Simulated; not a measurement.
A plane-wave DFT run (scalar-relativistic PAW potentials unless the input names others): input and command.

```yaml
crystal:
  lattice:
    - [0.0150308491, 2.273737043, 2.2185938831]
    - [2.3311562384, 0.0314588685, 2.2021658637]
    - [2.3771051158, 2.3032579009, -0.0144900089]
  atoms:
    - { symbol: Ga, position: [0.0553560978, -0.015293983, -0.0071865967] }
    - { symbol: "N", position: [0.6946439022, 0.765293983, 0.7571865967] }
kpoints:
  mp_grid: { grid: [10, 10, 10] }
hamiltonian:
  xc: pbesol
scf:
  occupations: { method: gaussian, width: 0.02 }
output:
  forces: true
  eigenvalues: true
  stress: true
accuracy: low
```

```bash
dft run input.yaml --threads 1 --pin off --max-ram 1331MiB --backend cpu --events-out ev --progress --plain --runs-dir out
```

Abridged log:
```
Basis set: ecut = 420 eV, 481 PW (Γ), exchange–correlation on 48×48×48 points (8 copies of the dense FFT grid, shifted against one another)
Bands: 13, of which v1, the nominal top of the filled ones, is band 9 counted from 1 (8 counted from 0)
Symmetry: 1 space group operations
k-points: 504 of 1000 (time reversal used)
SCF iter   1: F=—  HF=-4122.023467 eV  |F-HF|=—  |Δ(HF+E_count)|=         —  Δρ=1.18e-2  dr2=3.29e-2  ethr=1.77e-3  ⟨swp⟩=5.1  Hψ=36070  notcnv=0
SCF iter   2: F=—  HF=-4122.015727 eV  |F-HF|=—  |Δ(HF+E_count)|=   7.74e-3  Δρ=3.96e-3  dr2=4.20e-3  ethr=1.83e-4  ⟨swp⟩=2.0  Hψ=12600  notcnv=0
SCF iter   3: F=—  HF=-4122.014787 eV  |F-HF|=—  |Δ(HF+E_count)|=   9.39e-4  Δρ=1.04e-3  dr2=1.14e-4  ethr=2.33e-5  ⟨swp⟩=2.7  Hψ=12339  notcnv=0
SCF iter   4: F=—  HF=-4122.014697 eV  |F-HF|=—  |Δ(HF+E_count)|=   9.05e-5  Δρ=3.16e-4  dr2=8.28e-6  ethr=6.32e-7  ⟨swp⟩=2.0  Hψ=10451  notcnv=0
SCF iter   5: F=—  HF=-4122.014700 eV  |F-HF|=—  |Δ(HF+E_count)|=   2.80e-6  Δρ=3.56e-5  dr2=2.33e-7  ethr=4.60e-8  ⟨swp⟩=2.0  Hψ=11107  notcnv=0
SCF iter   6: F=-4122.014700 eV  HF=-4122.014700 eV  |F-HF|=4.29e-9  |Δ(HF+E_count)|=   4.12e-8  Δρ=8.50e-6  dr2=7.23e-9  ethr=5.56e-10  ⟨swp⟩=4.6  Hψ=25931  notcnv=0
SCF 1 converged in 6 iterations: F = -4122.014700 eV  dr2 = 7.23e-9
SCF converged after 6 iterations
Free energy (F): -4122.014700 eV
Harris-Foulkes:  -4122.014700 eV  (|F-HF|=4.29e-9)
Internal energy: -4122.014700 eV  (E = F + TS)
E sigma→0 (E₀):  -4122.014700 eV
Fermi energy:    9.924928 eV
--- Forces (eV/Å), atoms counted from 1 ---
  atom   1  Ga     3.84765249    -3.80813157    -3.70313706
  atom   2  N     -3.84763793     3.80812228     3.70312583
--- Stress (GPa, compression-positive) ---
        6.119717     -20.427533     -16.860910
      -20.427533       3.851074      16.164989
      -16.860911      16.164989       7.837036
  P = ⅓ Tr σ = 5.9359 GPa (59.359 kbar)
```

Apart from outputs and empty bands, the input differs from a reference run on usual settings in accuracy: not typed → "low"; basis.ecutwfc: 420 → not typed. The reference, at the same geometry (not necessarily relaxed), gave pressure 5.94 GPa, largest force 6.559 eV/Å, gap on the mesh 1.12 eV. This run converged in 6 SCF iterations (reference: 6) with an energy at zero smearing within 0.01 meV/atom of the reference's, pressure 5.94 GPa, largest force 6.559 eV/Å, gap on the mesh 1.12 eV. Its accuracy level is looser than usual, yet energy, pressure and forces hardly moved.

Timing: of two timed runs behind this (inputs of 2 atoms), the shorter took 29 s of wall time and the longer 40 s, on one thread (processor not recorded). Among them: PBEsol single point, 40 s. The program was a development build.
